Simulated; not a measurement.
The following input was run with an electronic-structure code.

```yaml
crystal:
  lattice:
    - [2.6530844171, -3.1748430501, 0.014351357]
    - [2.6530844171, 3.1748430501, 0.014351357]
    - [-0.9268821167, 0.0, 3.9880328122]
  atoms:
    - { symbol: C, position: [0.5810080142, 0.5810080142, 0.2499419266] }
    - { symbol: S, position: [0.317967658, 0.317967658, 0.9897242073] }
    - { symbol: O, position: [0.7768353278, 0.7768353278, 0.4436128661] }
basis:
  ecutwfc: 500
kpoints:
  mp_grid: { grid: [6, 6, 6] }
hamiltonian:
  xc: r2scan
scf:
  occupations: { method: gaussian, width: 0.02 }
output:
  forces: true
  stress: true
  eigenvalues: true
relax:
  adjacent_minimum: "off"
  f_tol: 0.005
  max_steps: 80
  cell: { stress_tol: 0.05 }
```

Command:
```bash
dft run input.yaml --threads 1 --pin off --max-ram 2560MiB --backend cpu --events-out ev --progress --plain --runs-dir out
```

All numbers below come from an electronic-structure code, DFT r2SCAN, scalar-relativistic, plane waves, PAW.

Part of what the program printed, abridged (iterations and final results):

```
SCF iter   1: F=—  HF=-1725.082443 eV  |F-HF|=—  |Δ(HF+E_count)|=         —  Δρ=9.99e-3  dr2=9.09e-2  dr2_τ=3.29e-1  ethr=1.77e-3  ⟨swp⟩=6.0  Hψ=5953  notcnv=0
SCF iter   2: F=—  HF=-1725.088823 eV  |F-HF|=—  |Δ(HF+E_count)|=   6.38e-3  Δρ=6.25e-3  dr2=3.17e-2  dr2_τ=6.71e-3  ethr=5.68e-4  ⟨swp⟩=3.4  Hψ=2225  notcnv=0
SCF iter   3: F=—  HF=-1725.080283 eV  |F-HF|=—  |Δ(HF+E_count)|=   8.54e-3  Δρ=2.15e-3  dr2=1.28e-3  dr2_τ=9.86e-5  ethr=1.98e-4  ⟨swp⟩=2.0  Hψ=1496  notcnv=0
SCF iter   4: F=—  HF=-1725.078768 eV  |F-HF|=—  |Δ(HF+E_count)|=   1.52e-3  Δρ=6.64e-4  dr2=2.57e-4  dr2_τ=2.60e-5  ethr=8.01e-6  ⟨swp⟩=2.8  Hψ=1596  notcnv=0
SCF iter   5: F=—  HF=-1725.078706 eV  |F-HF|=—  |Δ(HF+E_count)|=   6.18e-5  Δρ=3.60e-4  dr2=7.94e-5  dr2_τ=1.10e-5  ethr=1.61e-6  ⟨swp⟩=2.5  Hψ=1420  notcnv=0
SCF iter   6: F=—  HF=-1725.078688 eV  |F-HF|=—  |Δ(HF+E_count)|=   1.85e-5  Δρ=1.27e-4  dr2=8.37e-6  dr2_τ=3.60e-7  ethr=4.96e-7  ⟨swp⟩=1.7  Hψ=1114  notcnv=0
SCF iter   7: F=—  HF=-1725.078686 eV  |F-HF|=—  |Δ(HF+E_count)|=   2.08e-6  Δρ=2.97e-5  dr2=4.53e-7  dr2_τ=1.73e-8  ethr=5.23e-8  ⟨swp⟩=2.0  Hψ=1263  notcnv=0
SCF iter   8: F=-1725.078686 eV  HF=-1725.078686 eV  |F-HF|=4.55e-10  |Δ(HF+E_count)|=   4.69e-8  Δρ=4.00e-6  dr2=6.46e-9  dr2_τ=4.45e-10  ethr=6.25e-10  ⟨swp⟩=6.0  Hψ=4151  notcnv=0
SCF 1 converged in 8 iterations: F = -1725.078686 eV  dr2 = 6.46e-9
relax step   1: F+E_penalty+E_count = -1725.07868557 eV  Δ(F+E_penalty+E_count) = +0.000e0 eV  max|allowed force component| = 2.101e-2 eV/Å  Δτ_max = 0.0000 Å  P = +0.023 GPa  Ω = 67.268 Å³  (8 SCF iters, dr2 threshold 1.00e-7 eV, accepted)
Crystal: 3 atoms, lattice volume = 67.403 Å³
Basis set: ecut = 500 eV, 1725 PW (Γ), exchange–correlation on 128×128×120 points (64 copies of the dense FFT grid, shifted against one another)
Initial density: handed on by an earlier stage of this run
Initial wavefunctions: those handed on with the density
SCF iter   1: F=—  HF=-1725.076990 eV  |F-HF|=—  |Δ(HF+E_count)|=         —  Δρ=9.59e-4  dr2=2.64e-4  dr2_τ=6.04e-3  ethr=1.31e-6  ⟨swp⟩=3.0  Hψ=6643  notcnv=0
SCF iter   2: F=—  HF=-1725.078732 eV  |F-HF|=—  |Δ(HF+E_count)|=   1.74e-3  Δρ=5.21e-4  dr2=7.30e-5  dr2_τ=4.12e-6  ethr=1.31e-6  ⟨swp⟩=2.0  Hψ=1632  notcnv=0
SCF iter   3: F=—  HF=-1725.078750 eV  |F-HF|=—  |Δ(HF+E_count)|=   1.82e-5  Δρ=2.83e-4  dr2=6.02e-5  dr2_τ=5.72e-6  ethr=4.56e-7  ⟨swp⟩=2.0  Hψ=1360  notcnv=0
SCF iter   4: F=—  HF=-1725.078735 eV  |F-HF|=—  |Δ(HF+E_count)|=   1.47e-5  Δρ=6.52e-5  dr2=2.23e-6  dr2_τ=1.61e-7  ethr=3.76e-7  ⟨swp⟩=2.5  Hψ=1274  notcnv=0
SCF iter   5: F=—  HF=-1725.078735 eV  |F-HF|=—  |Δ(HF+E_count)|=   1.30e-7  Δρ=2.86e-5  dr2=2.38e-7  dr2_τ=1.81e-8  ethr=1.39e-8  ⟨swp⟩=2.0  Hψ=1209  notcnv=0
SCF iter   6: F=—  HF=-1725.078735 eV  |F-HF|=—  |Δ(HF+E_count)|=   7.95e-8  Δρ=1.86e-5  dr2=2.86e-7  dr2_τ=2.18e-8  ethr=1.49e-9  ⟨swp⟩=2.0  Hψ=1358  notcnv=0
SCF iter   7: F=-1725.078735 eV  HF=-1725.078735 eV  |F-HF|=1.00e-9  |Δ(HF+E_count)|=   5.73e-8  Δρ=3.29e-6  dr2=4.60e-9  dr2_τ=3.53e-10  ethr=1.95e-10  ⟨swp⟩=3.1  Hψ=3436  notcnv=0
SCF 2 converged in 7 iterations: F = -1725.078735 eV  dr2 = 4.60e-9
relax step   2: F+E_penalty+E_count = -1725.07873538 eV  Δ(F+E_penalty+E_count) = -4.980e-5 eV  max|allowed force component| = 9.668e-3 eV/Å  Δτ_max = 0.0125 Å  P = +0.013 GPa  Ω = 67.403 Å³  energy of the carried Pulay correction = -2.915e-5 eV  (7 SCF iters, dr2 threshold 3.12e-8 eV, accepted)
Crystal: 3 atoms, lattice volume = 67.530 Å³
SCF iter   1: F=—  HF=-1725.078226 eV  |F-HF|=—  |Δ(HF+E_count)|=         —  Δρ=4.28e-4  dr2=5.54e-5  dr2_τ=1.57e-3  ethr=3.41e-7  ⟨swp⟩=3.0  Hψ=6489  notcnv=0
SCF iter   2: F=—  HF=-1725.078840 eV  |F-HF|=—  |Δ(HF+E_count)|=   6.14e-4  Δρ=2.41e-4  dr2=1.76e-5  dr2_τ=1.21e-6  ethr=3.41e-7  ⟨swp⟩=2.0  Hψ=1632  notcnv=0
SCF iter   3: F=—  HF=-1725.078844 eV  |F-HF|=—  |Δ(HF+E_count)|=   4.35e-6  Δρ=1.33e-4  dr2=1.32e-5  dr2_τ=1.41e-6  ethr=1.10e-7  ⟨swp⟩=2.0  Hψ=1360  notcnv=0
SCF iter   4: F=—  HF=-1725.078842 eV  |F-HF|=—  |Δ(HF+E_count)|=   2.57e-6  Δρ=2.93e-5  dr2=4.81e-7  dr2_τ=4.34e-8  ethr=8.27e-8  ⟨swp⟩=2.5  Hψ=1248  notcnv=0
SCF iter   5: F=—  HF=-1725.078841 eV  |F-HF|=—  |Δ(HF+E_count)|=   6.83e-7  Δρ=1.41e-5  dr2=7.05e-8  dr2_τ=5.15e-9  ethr=3.00e-9  ⟨swp⟩=2.0  Hψ=1218  notcnv=0
SCF iter   6: F=—  HF=-1725.078841 eV  |F-HF|=—  |Δ(HF+E_count)|=   1.75e-8  Δρ=1.03e-5  dr2=8.58e-8  dr2_τ=6.93e-9  ethr=4.41e-10  ⟨swp⟩=2.0  Hψ=1358  notcnv=0
SCF iter   7: F=-1725.078841 eV  HF=-1725.078841 eV  |F-HF|=1.04e-10  |Δ(HF+E_count)|=   1.54e-8  Δρ=1.57e-6  dr2=9.73e-10  dr2_τ=7.45e-11  ethr=7.66e-11  ⟨swp⟩=3.0  Hψ=3425  notcnv=0
SCF 3 converged in 7 iterations: F = -1725.078841 eV  dr2 = 9.73e-10
relax step   3: F+E_penalty+E_count = -1725.07884113 eV  Δ(F+E_penalty+E_count) = -1.058e-4 eV  max|allowed force component| = 2.926e-3 eV/Å  Δτ_max = 0.0063 Å  P = +0.009 GPa  Ω = 67.530 Å³  energy of the carried Pulay correction = -5.647e-5 eV  (7 SCF iters, dr2 threshold 1.23e-8 eV, accepted)
Crystal: 3 atoms, lattice volume = 67.907 Å³
SCF iter   1: F=—  HF=-1725.073850 eV  |F-HF|=—  |Δ(HF+E_count)|=         —  Δρ=8.97e-4  dr2=2.69e-4  dr2_τ=7.04e-3  ethr=1.87e-6  ⟨swp⟩=2.0  Hψ=6755  notcnv=0
SCF iter   2: F=—  HF=-1725.078944 eV  |F-HF|=—  |Δ(HF+E_count)|=   5.09e-3  Δρ=5.15e-4  dr2=8.90e-5  dr2_τ=7.53e-6  ethr=1.68e-6  ⟨swp⟩=2.0  Hψ=1632  notcnv=0
SCF iter   3: F=—  HF=-1725.078958 eV  |F-HF|=—  |Δ(HF+E_count)|=   1.46e-5  Δρ=2.49e-4  dr2=2.63e-5  dr2_τ=3.40e-6  ethr=5.56e-7  ⟨swp⟩=2.3  Hψ=1298  notcnv=0
SCF iter   4: F=—  HF=-1725.078958 eV  |F-HF|=—  |Δ(HF+E_count)|=   5.57e-7  Δρ=6.03e-5  dr2=2.11e-6  dr2_τ=2.31e-7  ethr=1.64e-7  ⟨swp⟩=2.3  Hψ=1339  notcnv=0
SCF iter   5: F=—  HF=-1725.078959 eV  |F-HF|=—  |Δ(HF+E_count)|=   9.70e-7  Δρ=3.49e-5  dr2=7.05e-7  dr2_τ=6.86e-8  ethr=1.32e-8  ⟨swp⟩=2.0  Hψ=1306  notcnv=0
SCF iter   6: F=—  HF=-1725.078959 eV  |F-HF|=—  |Δ(HF+E_count)|=   9.70e-8  Δρ=1.12e-5  dr2=4.48e-8  dr2_τ=9.75e-9  ethr=4.41e-9  ⟨swp⟩=2.3  Hψ=1387  notcnv=0
SCF iter   7: F=—  HF=-1725.078959 eV  |F-HF|=—  |Δ(HF+E_count)|=   1.94e-8  Δρ=5.25e-6  dr2=8.85e-9  dr2_τ=5.17e-10  ethr=5.34e-11  ⟨swp⟩=5.0  Hψ=3132  notcnv=0
SCF iter   8: F=-1725.078959 eV  HF=-1725.078959 eV  |F-HF|=2.91e-10  |Δ(HF+E_count)|=   5.57e-9  Δρ=1.57e-6  dr2=8.99e-10  dr2_τ=4.97e-11  ethr=5.34e-11  ⟨swp⟩=4.8  Hψ=2798  notcnv=0
SCF 4 converged in 8 iterations: F = -1725.078959 eV  dr2 = 8.99e-10
relax step   4: F+E_penalty+E_count = -1725.07895882 eV  Δ(F+E_penalty+E_count) = -1.177e-4 eV  max|allowed force component| = 1.229e-2 eV/Å  Δτ_max = 0.0127 Å  P = -0.017 GPa  Ω = 67.907 Å³  energy of the carried Pulay correction = -1.375e-4 eV  (8 SCF iters, dr2 threshold 8.55e-9 eV, accepted)
Crystal: 3 atoms, lattice volume = 67.938 Å³
Basis set: ecut = 500 eV, 1729 PW (Γ), exchange–correlation on 128×128×120 points (64 copies of the dense FFT grid, shifted against one another)
SCF iter   1: F=—  HF=-1725.078778 eV  |F-HF|=—  |Δ(HF+E_count)|=         —  Δρ=1.48e-4  dr2=5.33e-6  dr2_τ=1.69e-4  ethr=8.93e-8  ⟨swp⟩=3.1  Hψ=6655  notcnv=0
SCF iter   2: F=—  HF=-1725.078974 eV  |F-HF|=—  |Δ(HF+E_count)|=   1.96e-4  Δρ=8.65e-5  dr2=2.14e-6  dr2_τ=1.78e-7  ethr=3.33e-8  ⟨swp⟩=2.0  Hψ=1630  notcnv=0
SCF iter   3: F=—  HF=-1725.078976 eV  |F-HF|=—  |Δ(HF+E_count)|=   1.90e-6  Δρ=3.50e-5  dr2=7.92e-7  dr2_τ=7.68e-8  ethr=1.34e-8  ⟨swp⟩=2.3  Hψ=1378  notcnv=0
SCF iter   4: F=—  HF=-1725.078975 eV  |F-HF|=—  |Δ(HF+E_count)|=   4.34e-8  Δρ=1.20e-5  dr2=8.86e-8  dr2_τ=7.65e-9  ethr=4.95e-9  ⟨swp⟩=2.4  Hψ=1362  notcnv=0
SCF iter   5: F=-1725.078976 eV  HF=-1725.078976 eV  |F-HF|=6.82e-10  |Δ(HF+E_count)|=   2.26e-8  Δρ=3.76e-6  dr2=5.90e-9  dr2_τ=5.08e-10  ethr=5.90e-11  ⟨swp⟩=4.0  Hψ=3841  notcnv=0
SCF 5 converged in 5 iterations: F = -1725.078976 eV  dr2 = 5.90e-9
relax step   5: F+E_penalty+E_count = -1725.07897551 eV  Δ(F+E_penalty+E_count) = -1.669e-5 eV  max|allowed force component| = 8.074e-3 eV/Å  Δτ_max = 0.0017 Å  P = -0.017 GPa  Ω = 67.938 Å³  energy of the carried Pulay correction = -1.441e-4 eV  (5 SCF iters, dr2 threshold 9.43e-9 eV, accepted)
Crystal: 3 atoms, lattice volume = 67.870 Å³
SCF iter   1: F=—  HF=-1725.078882 eV  |F-HF|=—  |Δ(HF+E_count)|=         —  Δρ=1.20e-4  dr2=4.87e-6  dr2_τ=7.51e-5  ethr=7.44e-8  ⟨swp⟩=3.0  Hψ=6540  notcnv=0
SCF iter   2: F=—  HF=-1725.079003 eV  |F-HF|=—  |Δ(HF+E_count)|=   1.21e-4  Δρ=6.88e-5  dr2=1.62e-6  dr2_τ=1.55e-7  ethr=3.04e-8  ⟨swp⟩=2.0  Hψ=1627  notcnv=0
SCF iter   3: F=—  HF=-1725.079004 eV  |F-HF|=—  |Δ(HF+E_count)|=   9.48e-7  Δρ=3.56e-5  dr2=4.79e-7  dr2_τ=5.96e-8  ethr=1.01e-8  ⟨swp⟩=2.9  Hψ=1443  notcnv=0
SCF iter   4: F=—  HF=-1725.079004 eV  |F-HF|=—  |Δ(HF+E_count)|=   1.98e-7  Δρ=9.18e-6  dr2=4.47e-8  dr2_τ=9.25e-9  ethr=3.00e-9  ⟨swp⟩=3.0  Hψ=1620  notcnv=0
SCF iter   5: F=—  HF=-1725.079004 eV  |F-HF|=—  |Δ(HF+E_count)|=   1.21e-8  Δρ=3.01e-6  dr2=5.77e-9  dr2_τ=4.91e-10  ethr=2.80e-10  ⟨swp⟩=2.0  Hψ=1268  notcnv=0
SCF iter   6: F=-1725.079004 eV  HF=-1725.079004 eV  |F-HF|=1.34e-9  |Δ(HF+E_count)|=  3.58e-10  Δρ=1.77e-6  dr2=2.08e-9  dr2_τ=2.28e-10  ethr=2.55e-11  ⟨swp⟩=5.0  Hψ=3109  notcnv=0
SCF 6 converged in 6 iterations: F = -1725.079004 eV  dr2 = 2.08e-9
relax step   6: F+E_penalty+E_count = -1725.07900427 eV  Δ(F+E_penalty+E_count) = -2.876e-5 eV  max|allowed force component| = 4.986e-4 eV/Å  Δτ_max = 0.0009 Å  P = -0.010 GPa  Ω = 67.870 Å³  energy of the carried Pulay correction = -1.297e-4 eV  (6 SCF iters, dr2 threshold 4.07e-9 eV, accepted)
Basis set: ecut = 500 eV, 1729 PW (Γ), exchange–correlation on 128×128×128 points (64 copies of the dense FFT grid, shifted against one another)
Initial wavefunctions: pseudopotential atomic-orbital guess (no wavefunctions were taken with the density)
SCF iter   1: F=—  HF=-1725.079029 eV  |F-HF|=—  |Δ(HF+E_count)|=         —  Δρ=7.65e-5  dr2=1.42e-7  dr2_τ=2.91e-7  ethr=1.96e-6  ⟨swp⟩=3.1  Hψ=8279  notcnv=0
SCF iter   2: F=—  HF=-1725.079141 eV  |F-HF|=—  |Δ(HF+E_count)|=   1.13e-4  Δρ=3.83e-5  dr2=3.58e-8  dr2_τ=6.29e-7  ethr=8.87e-10  ⟨swp⟩=3.2  Hψ=1599  notcnv=0
SCF iter   3: F=—  HF=-1725.079146 eV  |F-HF|=—  |Δ(HF+E_count)|=   4.70e-6  Δρ=1.21e-5  dr2=4.61e-9  dr2_τ=6.21e-8  ethr=2.24e-10  ⟨swp⟩=2.0  Hψ=1360  notcnv=0
SCF iter   4: F=—  HF=-1725.079147 eV  |F-HF|=—  |Δ(HF+E_count)|=   5.29e-7  Δρ=2.86e-6  dr2=6.12e-9  dr2_τ=6.22e-10  ethr=2.88e-11  ⟨swp⟩=2.0  Hψ=1360  notcnv=0
SCF iter   5: F=—  HF=-1725.079147 eV  |F-HF|=—  |Δ(HF+E_count)|=  4.19e-10  Δρ=5.80e-7  dr2=1.11e-10  dr2_τ=3.35e-11  ethr=2.88e-11  ⟨swp⟩=2.3  Hψ=1386  notcnv=0
SCF iter   6: F=—  HF=-1725.079147 eV  |F-HF|=—  |Δ(HF+E_count)|=  2.04e-10  Δρ=2.06e-7  dr2=3.03e-11  dr2_τ=3.39e-12  ethr=1.00e-12  ⟨swp⟩=7.0  Hψ=4022  notcnv=0
SCF iter   7: F=-1725.079147 eV  HF=-1725.079147 eV  |F-HF|=2.73e-12  |Δ(HF+E_count)|=  1.82e-12  Δρ=5.82e-8  dr2=1.22e-12  dr2_τ=2.86e-13  ethr=1.00e-12  ⟨swp⟩=6.0  Hψ=3678  notcnv=0
SCF 7 converged in 7 iterations: F = -1725.079147 eV  dr2 = 1.22e-12
SCF converged after 7 iterations
Free energy (F): -1725.079147 eV
Harris-Foulkes:  -1725.079147 eV  (|F-HF|=2.73e-12)
Internal energy: -1725.079147 eV  (E = F + TS)
E sigma→0 (E₀):  -1725.079147 eV
Fermi energy:    1.317800 eV
--- Per-component energies (eV) ---
  E_band       = -137.682694
  E_kinetic    = 365.641415
  E_local      = -985.385139  (includes V_loc(G=0)·N_el)
  E_nonlocal   = 104.532093
  E_hartree    = 335.416010
  E_xc         = -207.683137
  E_vxc        = -260.837412  (∫ρ·V_xc dr)
  E_paw        = -870.367010  (= ΣΔE_a)
  E_vpaw       = -48.789388  (= ΣTr[D̂ρ^β])
  E_aug_tail   = 0.001015  (compensation charges beyond the density's cutoff)
  E_vtau       = 16.322695  (kinetic-family band-sum trace: ∫τ·v_τ [+ j·A + Jᵃ·Aᵃ] dr)
  E_ewald      = -467.067912
  E_core_change = -0.166481  (= ΣΔE_core)
  E_smearing   =  0.000000  (= −TS)
--- Forces (eV/Å), atoms counted from 1 ---
  atom   1  C      0.00023810     0.00000000    -0.00008805
  atom   2  S      0.00034905     0.00000000     0.00048620
  atom   3  O     -0.00058693     0.00000000    -0.00041245
--- Stress (GPa, compression-positive) ---
       -0.009658       0.000000      -0.000285
        0.000000      -0.014562       0.000000
       -0.000286       0.000000      -0.005987
  P = ⅓ Tr σ = -0.0101 GPa (-0.101 kbar)
--- Band table (eV; the first three rows and the last of 68) ---
  k-point 0: bands = ["-24.0013", "-15.4791", "-8.3198", "-5.7958", "-5.7941", "-5.5987", "-1.5200", "-1.5164", "3.9609", "3.9630", "5.0013", "7.9456"]
  k-point 1: bands = ["-23.9981", "-15.4751", "-8.2296", "-5.9346", "-5.8001", "-5.6851", "-1.6237", "-1.4728", "3.9936", "4.1131", "5.5182", "7.9118"]
  k-point 2: bands = ["-23.9917", "-15.4669", "-8.0072", "-6.2835", "-5.8206", "-5.8086", "-1.8200", "-1.3763", "4.0577", "4.4976", "6.6584", "7.8649"]
  k-point 67: bands = ["-23.9704", "-15.3536", "-7.9750", "-6.2290", "-6.2269", "-6.1481", "-1.9889", "-1.9852", "4.9464", "4.9486", "6.6651", "9.0647"]
--- Relaxed structure (6 steps of the walk, 6 accepted, 1 SCFs on fresh bases) ---
  F+E_penalty+E_count = -1725.07914671 eV   max|allowed force component| = 5.870e-4 eV/Å   (the final SCF, on the basis selected at the relaxed cell)
  cell:  # Å, volume = 67.8705 Å³
    - [2.68782049, -3.14782050, -0.00970773]
    - [2.68782049, 3.14782050, -0.00970773]
    - [-0.97532508, 0.0, 4.01441317]
  atoms:
    - { symbol: C, position: [0.58095997, 0.58095997, 0.25010705] }
    - { symbol: S, position: [0.31882043, 0.31882043, 0.98808134] }
    - { symbol: O, position: [0.77603058, 0.77603058, 0.44509059] }
```

The relaxation met its thresholds.

It took 2.3 min on 1 thread of Arm Neoverse V1 (shared host), peak memory 0.52 GiB.

The cell holds molecules, and r2SCAN describes their binding at middle range but leaves out its long-range dispersion part.